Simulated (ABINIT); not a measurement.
# TiTeSe (P3m1) in ABINIT: settings compared

One crystal, TiTeSe, is run at these levels: PBE, PBE+D3, PBE+D3(BJ); tasks: relaxation of cell and atoms.

Program: ABINIT 10.8.3 (patched build). These are calculated values, not measurements. Logs are shortened: lines on timing, memory, paths and dates and some standing lists are left out, and cuts for length are marked. The log counts tension as positive stress, the text compression.

**1. The structure**

Symmetry: P3m1, No. 156, trigonal system. The conventional cell has a = 3.685 Å, b = 3.685 Å, c = 6.635 Å, α = 90.00°, β = 90.00°, γ = 120.00°. Te (site symmetry 3m) has 3 Ti at 2.79 Å as nearest neighbours. Se (site symmetry 3m) is surrounded by 3 Ti at 2.54 Å. Around Ti (site symmetry 3m) lie 3 Se at 2.54 Å and 3 Te at 2.79 Å.

The cell comes from a database or a generator and needn't be the stable form of this composition.

**2. Relaxation of cell and atoms, PBE**

Input file run.py:

```python
import json, os
import numpy as np
from ase.constraints import FixSymmetry
from ase.optimize import LBFGS
from ase.filters import FrechetCellFilter
from ase.units import GPa
from ase.calculators.abinit import Abinit, AbinitProfile
from ase import Atoms

atoms = Atoms(['Te', 'Se', 'Ti'],
              cell=[[3.6851279116, 0.0, 0.0], [-1.8425639558, 3.1914143876, 0.0], [0.0, 0.0, 6.6347506049]],
              scaled_positions=[[0.6666666667, 0.3333333333, 0.25166794], [0.3333333333, 0.6666666667, 0.76961768], [0.0, 0.0, 0.97871539]],
              pbc=True)

profile = AbinitProfile(command='abinit', pp_paths=[os.path.abspath('pseudos')])
params = dict(
    pps='pawxml', xc='PBE',
    chksymtnons=0,
    tolsym=1e-05,
    ecut=408.1708,
    pawecutdg=816.3416,
    pawxcdev=0,
    pawovlp=-1,
    kptopt=1,
    ngkpt=[8, 8, 4],
    nshiftk=1,
    shiftk=[0.0, 0.0, 0.0],
    ixc=11,
    nband=16,
    occopt=3,
    tsmear=0.05,
    nstep=100,
    tolvrs=1e-09,
    prtwf=0,
    prtden=0,
    ecutsm=0.5,
)

atoms.calc = Abinit(profile=profile, directory='run', **params)
atoms.set_constraint(FixSymmetry(atoms, symprec=1e-4))
opt = LBFGS(FrechetCellFilter(atoms), trajectory='opt.traj')
converged = opt.run(fmax=0.05, steps=30)
print('converged', converged)
print('cell (A)', np.round(atoms.cell[:], 5).tolist())
energy = atoms.get_potential_energy()
forces = atoms.get_forces()
stress = atoms.get_stress()
print(f'energy {energy:.6f} eV')
print('forces (eV/A)')
print(np.round(forces, 5))
print('stress (GPa, Voigt, tension positive)', np.round(stress / GPa, 4))
json.dump(dict(energy=energy, forces=forces.tolist(), stress=stress.tolist(), cell=atoms.cell.tolist(), frac=atoms.get_scaled_positions(wrap=False).tolist()), open('results.json', 'w'))
```

Potentials or basis: JTH PAW PBE v2.0.

Command:

```console
> python run.py
```

Standard output:

```text
Step          Energy          fmax
LBFGS:    0    -2085.789353        0.240275
LBFGS:    1    -2085.790779        0.197536
LBFGS:    2    -2085.793502        0.082382
LBFGS:    3    -2085.793772        0.082368
LBFGS:    4    -2085.795374        0.065681
LBFGS:    5    -2085.795806        0.050879
LBFGS:    6    -2085.795777        0.035714
converged True
cell (A) [[3.65823, -0.0, 0.0], [-1.82911, 3.16812, 0.0], [0.0, 0.0, 6.72264]]
energy -2085.795777 eV
forces (eV/A)
[[ 0.       0.      -0.0179 ]
 [ 0.       0.       0.03525]
 [ 0.       0.      -0.01735]]
stress (GPa, Voigt, tension positive) [-0.0433 -0.0433 -0.1479  0.      0.      0.    ]
```

abinit.in:

```text
chksymtnons 0
ecut 408.1708 eV
ecutsm 0.5
ixc 11
kptopt 1
natom 3
nband 16
ngkpt
8 8 4
nshiftk 1
nsppol 1
nstep 100
occopt 3
pawecutdg 816.3416 eV
pawovlp -1
pawxcdev 0
prtden 0
prtwf 0
shiftk
0.0 0.0 0.0
tolsym 1e-05
tolvrs 1e-09
tsmear 0.05 eV
#Definition of the unit cell
acell
1.00000000000000 1.00000000000000 1.00000000000000 Angstrom
rprim
3.65822824341270 -0.00000000000000 0.00000000000000
-1.82911412170635 3.16811859163712 0.00000000000000
0.00000000000000 0.00000000000000 6.72263715801736
chkprim 0 # Allow non-primitive cells
#Definition of the atom types
ntypat 3
znucl 22 34 52
#Enumerate different atomic species
typat
 3 2 1
pseudos "./pseudos/Ti.GGA_PBE-JTH.xml,
./pseudos/Se.GGA_PBE-JTH.xml,
./pseudos/Te.GGA_PBE-JTH.xml"
#Definition of the atoms
xcart
3.45652474327141 1.99562549058923 3.22319229590912
0.00000000034565 3.99125098137801 9.74879061597022
0.00000000034565 -0.00000000019956 12.43591606315800
chkexit 1 # abinit.exit file in the running directory terminates after the current SCF
```

abinit.abo:

```text
.Version 10.8.3 of ABINIT
 Symmetries : space group P3 m 1 (#156); Bravais hP (primitive hexag.)
================================================================================
 Values of the parameters that define the memory need of the present run
     intxc =       0    ionmov =       0      iscf =      17    lmnmax =      18
     lnmax =       6     mgfft =      48  mpssoang =       3    mqgrid =    3133
     natom =       3  nloc_mem =       2    nspden =       1   nspinor =       1
    nsppol =       1      nsym =       6    n1xccc =       1    ntypat =       3
    occopt =       3   xclevel =       2
       mpw =        1486          nfft =       34992          nkpt =          35
 PAW method is used; the additional fine FFT grid is defined by:
   mgfftf=        64    nfftf =     82944
================================================================================
================================================================================

--------------------------------------------------------------------------------
------------- Echo of variables that govern the present computation ------------
--------------------------------------------------------------------------------
 -outvars: echo values of preprocessed input variables --------
            acell      1.8897261259E+00  1.8897261259E+00  1.8897261259E+00 Bohr
              amu      4.78800000E+01  7.89600000E+01  1.27600000E+02
          chkexit           1
          chkprim           0
      chksymtnons           0
             ecut      1.50000002E+01 Hartree
           ecutsm      5.00000000E-01 Hartree
              ixc          11
         kptrlatt        8    0    0      0    8    0      0    0    4
          kptrlen      5.08157723E+01
            natom           3
            nband          16
            ngfft          27      27      48
          ngfftdg          36      36      64
             nkpt          35
            nstep         100
             nsym           6
           ntypat           3
           occopt           3
        pawecutdg      3.00000005E+01 Hartree
          pawovlp     -1.0000000000E+00
         pawxcdev           0
           prtden           0
            prtwf           0
            rprim      3.6582282434E+00 -0.0000000000E+00  0.0000000000E+00
                      -1.8291141217E+00  3.1681185916E+00  0.0000000000E+00
                       0.0000000000E+00  0.0000000000E+00  6.7226371580E+00
          spgroup         156
           tolvrs      1.00000000E-09
           tsmear      1.83746611E-03 Hartree
            typat      3  2  1
           useylm           1
           xangst      1.8291141218E+00  1.0560395304E+00  1.7056399082E+00
                       1.1433099108E-10  2.1120790609E+00  5.1588378243E+00
                       1.1433101412E-10 -1.4519653692E-10  6.5808033729E+00
            xcart      3.4565247433E+00  1.9956254906E+00  3.2231922959E+00
                       2.1605426085E-10  3.9912509815E+00  9.7487906160E+00
                       2.1605430439E-10 -2.7438168922E-10  1.2435916063E+01
             xred      6.6666666668E-01  3.3333333329E-01  2.5371589573E-01
                       3.3333333334E-01  6.6666666662E-01  7.6738305267E-01
                       8.3378489298E-12 -4.5830524561E-11  9.7890206152E-01
            znucl       22.00000   34.00000   52.00000

================================================================================

 chkinp: Checking input parameters for consistency.

================================================================================
[... 121 lines left out ...]
 ------------------------------------------------
 Atom  Sphere_radius  Integrated_density
    1        2.31107          3.13886354
    2        2.21132          3.96949338
    3        2.30803         10.08674385

================================================================================

 ----iterations are completed or convergence reached----

 Mean square residual over all n,k,spin=   35.313E-07; max=  82.058E-05
 reduced coordinates (array xred) for    3 atoms
       0.666666666675      0.333333333288      0.253715895727
       0.333333333342      0.666666666621      0.767383052674
       0.000000000008     -0.000000000046      0.978902061524
 rms dE/dt=  3.5590E-03; max dE/dt=  4.7077E-03; dE/dt below (all hartree)
    1       0.000000000000      0.000000000000      0.004707732447
    2       0.000000000000      0.000000000000     -0.008422796051
    3       0.000000000000      0.000000000000      0.004570664002

 cartesian coordinates (angstrom) at end:
    1      1.82911412182068     1.05603953040051     1.70563990819610
    2      0.00000000011433     2.11207906094622     5.15883782433665
    3      0.00000000011433    -0.00000000014520     6.58080337286127

 cartesian forces (hartree/bohr) at end:
    1     -0.00000000000000    -0.00000000000000    -0.00034812280639
    2     -0.00000000000000    -0.00000000000000     0.00068545617169
    3     -0.00000000000000    -0.00000000000000    -0.00033733336530
 frms,max,avg= 2.7984787E-04 6.8545617E-04   0.000E+00  0.000E+00 -2.245E-05 h/b

 cartesian forces (eV/Angstrom) at end:
    1     -0.00000000000000    -0.00000000000000    -0.01790119445231
    2     -0.00000000000000    -0.00000000000000     0.03524757353646
    3     -0.00000000000000    -0.00000000000000    -0.01734637908415
 frms,max,avg= 1.4390356E-02 3.5247574E-02   0.000E+00  0.000E+00 -1.154E-03 e/A
 length scales=  1.889726125908  1.889726125908  1.889726125908 bohr
              =  1.000000000000  1.000000000000  1.000000000000 angstroms
 Fermi (or HOMO) energy (hartree) =  -0.05343   Average Vxc (hartree)=  -0.35033
 Eigenvalues (hartree) for nkpt=  35  k points:
 kpt#   1, nband= 16, wtk=  0.00391, kpt=  0.0000  0.0000  0.0000 (reduced coord)
  -2.17047   -1.29733   -1.29733   -1.29616   -0.54736   -0.47954   -0.23744   -0.13532
  -0.13532   -0.07648   -0.03893   -0.03893   -0.02485   -0.01754   -0.01754    0.06745
      occupation numbers for kpt#   1
   2.00000    2.00000    2.00000    2.00000    2.00000    2.00000    2.00000    2.00000
   2.00000    1.99999    0.00075    0.00075    0.00000    0.00000    0.00000    0.00000
 prteigrs : prtvol=0 or 1, do not print more k-points.

--- !EnergyTerms
iteration_state     : {dtset: 1, }
comment             : Components of total free energy in Hartree
kinetic             :  1.35393381666624E+01
hartree             :  2.64359009877975E+01
xc                  : -1.36249615953131E+01
Ewald energy        : -4.38734415341249E+01
psp_core            :  7.61624700285827E+00
local_psp           : -6.86269832474923E+01
PAW spherical_terms :  1.88277597257202E+00
internal            : -7.66511242470400E+01
'-kT*entropy'       : -4.56739022693034E-04
total_energy        : -7.66515809860627E+01
total_energy_eV     : -2.08579577657685E+03
...

--- !EnergyTermsDC
iteration_state     : {dtset: 1, }
comment             : '"Double-counting" decomposition of free energy'
band_energy         : -1.58695773236844E+01
Ewald energy        : -4.38734415341249E+01
psp_core            :  7.61624700285827E+00
xc_dc               : -2.98460125903395E+01
PAW spherical_terms :  5.32166203171952E+00
internal            : -7.66511224135710E+01
'-kT*entropy'       : -4.56739022693034E-04
total_energy_dc     : -7.66515791525937E+01
total_energy_dc_eV  : -2.08579572668561E+03
...

--- !EnergyTermsWithPAWCore
iteration_state     : {dtset: 1, }
comment             : 'Components of total free energy, including PAW core contributions'
Total energy        : -1.00786009591550E+04
Total energy DC     : -1.00786009573216E+04
Total energy (eV)   : -2.74252703518683E+05
Total energy DC (eV): -2.74252703468791E+05
...

 Cartesian components of stress tensor (hartree/bohr^3)
  sigma(1 1)= -1.47275965E-06  sigma(3 2)=  0.00000000E+00
  sigma(2 2)= -1.47275965E-06  sigma(3 1)=  0.00000000E+00
  sigma(3 3)= -5.02816901E-06  sigma(2 1)=  0.00000000E+00

-Cartesian components of stress tensor (GPa)         [Pressure=  7.8198E-02 GPa]
- sigma(1 1)= -4.33300849E-02  sigma(3 2)=  0.00000000E+00
- sigma(2 2)= -4.33300849E-02  sigma(3 1)=  0.00000000E+00
- sigma(3 3)= -1.47933840E-01  sigma(2 1)=  0.00000000E+00

== END DATASET(S) ==============================================================
================================================================================

 -outvars: echo values of variables after computation  --------
            acell      1.8897261259E+00  1.8897261259E+00  1.8897261259E+00 Bohr
           etotal     -7.6651579153E+01
            fcart     -0.0000000000E+00 -0.0000000000E+00 -3.4812280639E-04
                      -0.0000000000E+00 -0.0000000000E+00  6.8545617169E-04
                      -0.0000000000E+00 -0.0000000000E+00 -3.3733336530E-04
            rprim      3.6582282434E+00 -0.0000000000E+00  0.0000000000E+00
                      -1.8291141217E+00  3.1681185916E+00  0.0000000000E+00
                       0.0000000000E+00  0.0000000000E+00  6.7226371580E+00
           strten     -1.4727596497E-06 -1.4727596497E-06 -5.0281690138E-06
                       0.0000000000E+00  0.0000000000E+00  0.0000000000E+00
           xangst      1.8291141218E+00  1.0560395304E+00  1.7056399082E+00
                       1.1433099108E-10  2.1120790609E+00  5.1588378243E+00
                       1.1433101412E-10 -1.4519653692E-10  6.5808033729E+00
             xred      6.6666666668E-01  3.3333333329E-01  2.5371589573E-01
                       3.3333333334E-01  6.6666666662E-01  7.6738305267E-01
                       8.3378489298E-12 -4.5830524561E-11  9.7890206152E-01
 Calculation completed.
```

It took 4.5 min on 1 thread of Arm Neoverse V1, shared host; peak memory 0.12 GiB.

What came out:

- Free energy: -2085.7957 eV
- Relaxed volume: 25.97 Å³/atom
- Relaxed cell: a = 3.658 Å, b = 3.658 Å, c = 6.723 Å, α = 90.00°, β = 90.00°, γ = 120.00°
- Space group after relaxing (to 0.05 Å): P3m1 (No. 156)
- Energy gained by relaxing: 2.1 meV/atom
- Ionic steps: 7
- Pressure after relaxing: 0.1 GPa
- Largest force after relaxing: 0.035 eV/Å
- Band gap on the k mesh: none (metal or under the smearing width)
- Valence electrons inside the program's atomic spheres: Te 3.14; Se 3.97; Ti 10.09

Forces in eV/Å, atoms in the order of the input:
```
Te   0.000  0.000 -0.018
Se   0.000  0.000  0.035
Ti   0.000  0.000 -0.017
```

Step by step:
| step | energy change (eV) | largest force (eV/Å) | pressure (GPa) | volume (Å³) |
| --- | --- | --- | --- | --- |
| 1 | 0.0000 | 0.2025 | 0.54 | 78.03 |
| 2 | -0.0014 | 0.1508 | 0.37 | 78.13 |
| 3 | -0.0041 | 0.0343 | -0.25 | 78.45 |
| 4 | -0.0044 | 0.0382 | -0.27 | 78.44 |
| 5 | -0.0060 | 0.0649 | -0.21 | 78.19 |
| 6 | -0.0065 | 0.0502 | -0.06 | 78.01 |
| 7 | -0.0064 | 0.0352 | 0.08 | 77.91 |

Final structure:
```xyz
3
Lattice="3.6582 0.0000 0.0000 -1.8291 3.1681 0.0000 0.0000 0.0000 6.7226" Properties=species:S:1:pos:R:3 pbc="T T T"
Te    1.8291    1.0560    1.7056
Se    0.0000    2.1121    5.1588
Ti    0.0000    0.0000    6.5808
```

Levels at points of the mesh, in eV from the Fermi level:
```csv
k point,band 9,band 10,band 11,band 12,band 13,band 14,band 15,band 16
"(0.00, 0.00, 0.00)",-2.23,-0.63,0.39,0.39,0.78,0.98,0.98,3.29
"(0.50, 0.00, 0.00)",-2.78,-2.34,-2.25,-0.85,0.06,1.20,1.51,2.73
"(0.00, 0.00, 0.50)",-2.21,-2.21,0.39,0.39,0.87,0.87,1.06,3.46
"(0.50, 0.00, 0.50)",-2.62,-2.40,-1.52,-0.69,-0.10,1.20,1.48,2.91
```

Caveat: the log and the count of SCF iterations are those of the last ABINIT call alone; this functional lacks dispersion, which binds the layers, so the pressure and a relaxed spacing across them are unreliable. The run has no spin-orbit coupling, so splittings on Te are missing.

[end of part 1 of 2]
